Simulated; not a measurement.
## NaTi2P3O12, one structure, two calculations

Cell: a structure deposited in the COD, its atoms then relaxed with PBE in this cell.

Space group R-3c:H (No. 167); a = 8.4854, c = 21.7994 Å, γ = 120.00°.

| site | Wyckoff | site symmetry | x | y | z |
| --- | --- | --- | --- | --- | --- |
| Na | 6b | -3. | 0.0000 | 0.0000 | 0.5000 |
| Ti | 12c | 3. | 0.0000 | 0.0000 | 0.6436 |
| P | 18e | .2 | 0.9544 | 0.3333 | 0.0833 |
| O13 | 36f | 1 | 0.8565 | 0.4957 | 0.9191 |
| O25 | 36f | 1 | 0.8445 | 0.3160 | 0.0250 |

One atom of each set is listed; the run and its k-mesh use a cell of 36 atoms with edges of 8.76, 8.76, 8.76 Å.

First run. Computed with an electronic-structure code: DFT, PBE, plane waves and PAW, scalar-relativistic, 420 eV cutoff, Γ-centred 4×4×4 k-points, Fermi–Dirac smearing 0.02 eV.

```json
{"site": "Na", "V_zz (10²¹ V/m²)": "-1.15", "η": "0.00"}
{"site": "Ti", "V_zz (10²¹ V/m²)": "-0.44", "η": "0.00"}
{"site": "P", "V_zz (10²¹ V/m²)": "0.93", "η": "0.52"}
{"site": "O13", "V_zz (10²¹ V/m²)": "9.25", "η": "0.23"}
{"site": "O25", "V_zz (10²¹ V/m²)": "9.51", "η": "0.08"}
```

Second run. The same atoms and settings, except that the functional is r2SCAN and the cutoff is 500 eV.

Problem. Given the first result, estimate the second.

Solution. 

```
site   V_zz     η  change of V_zz
  Na  -1.18  0.00           -0.03
  Ti  -0.47  0.00           -0.03
   P   0.92  0.60           -0.01
 O13   9.43  0.24           +0.18
 O25   9.71  0.09           +0.20
```

The largest change of V_zz is on O25, from 9.51 to 9.71. In per cent, |V_zz| changes by +2 on Na, -2 on P, +2 on O (all sites that start above 0.5).

For the first run: At this cell the PBE pressure is 5 GPa, so with PBE the cell would grow if it were relaxed.
For the second run: The largest force is 0.5 eV/Å, so the atoms aren't at the calculated equilibrium and relaxing them would move these values.

Cost: of two timed runs behind this (inputs of 36 atoms), the shorter needed 2.9 min of wall time and the longer 5.6 min, on one thread of Intel Xeon Platinum 8375C (Ice Lake). Launch command: `dft run input.yaml --threads 1 --pin off --max-ram 3072MiB --backend cpu --events-out ev --progress --plain --runs-dir out`. The hosts were shared, and the program was a development build.
